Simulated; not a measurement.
## How TiSb2 stores the work of compression

The calculation used DFT r2SCAN, scalar-relativistic, plane waves, PAW. (500 eV cutoff, 8×8×8 k-mesh, Gaussian smearing of 0.10 eV, no spin polarisation)

Starting point, cell and atoms relaxed:

```
CELL_PARAMETERS angstrom
-3.34788 3.34788 2.90229
3.34788 -3.34788 2.90229
3.34788 3.34788 -2.90229
ATOMIC_POSITIONS crystal
Ti 0.25000 0.25000 0.00000
Ti 0.75000 0.75000 0.00000
Sb 0.65178 0.15178 0.80357
Sb 0.15178 0.34822 0.50000
Sb 0.34822 0.84822 0.19643
Sb 0.84822 0.65178 0.50000
```

Cell and atoms were relaxed at each target pressure within the start's symmetry (I4/mcm), at zero temperature; other phases can be more stable under pressure. H = E + PV with P the target; E is the free energy at the smearing used, whose derivative the pressure is, per atom and counted from zero pressure. The mesh named is that at zero pressure; some other pressures ran on another.

```tsv
P (GPa)	V (Å³/atom)	E − E0 (meV)	H − H0 (meV)
0	21.686	0.0	0.0
1	21.460	0.7	134.6
4	20.846	10.1	530.6
12	19.574	71.9	1537.9
25	18.121	235.2	3062.7
50	16.306	648.1	5737.0
90	14.541	1401.3	9569.4
```

Q: Thermodynamics gives dH/dP = V along a relaxed path. Integrate V over P by the trapezoid rule and compare with the computed enthalpies.

A: With 1 eV/Å³ = 160.22 GPa, each step adds the mean volume times ΔP / 160.22:
| P (GPa) | ∫V dP (meV) | H − H0 (meV) | difference (meV) |
| --- | --- | --- | --- |
| 1 | 134.7 | 134.6 | 0.0 |
| 4 | 530.7 | 530.6 | 0.2 |
| 12 | 1539.9 | 1537.9 | 1.9 |
| 25 | 3069.1 | 3062.7 | 6.4 |
| 50 | 5755.1 | 5737.0 | 18.1 |
| 90 | 9605.7 | 9569.4 | 36.3 |

V(P) curves upward, so the trapezoid rule runs high; integrating a smooth curve through the same points (P as a polynomial of degree 4 in ln V) puts that excess at about 35.6 meV at 90 GPa, against the 36.3 meV found.

Q: At 90 GPa, how much of the enthalpy change is stored energy and how much is the PV term?

A: E rises by 1401 meV/atom and PV is 90 × 14.541 / 160.22 = 8168 meV/atom, so PV makes 85 % of ΔH. So between rival structures at high pressure a small difference in volume can outweigh the difference in energy: 1 % of this volume is worth 81.7 meV/atom at this pressure.

Q: What bulk modulus do the lowest pressures give?

A: From the pressures that the runs reached, -1.00 GPa (21.924 Å³) and 0.99 GPa (21.460 Å³), B = −ΔP/Δln V = 1.99 / 0.0214 = 93 GPa, a mean over that range.

Time and hardware: 8 of the runs behind this (inputs of 6 atoms) took 90 s to 3.2 min of wall time each (median 1.7 min), on one thread of Intel Xeon 6975P-C (Granite Rapids). Of these: r2SCAN cell relaxation, 1.7 min. Launch command: `dft run input.yaml --threads 1 --pin off --max-ram 2560MiB --backend cpu --events-out ev --progress --plain --runs-dir out`. The hosts were shared, and the program was a development build.
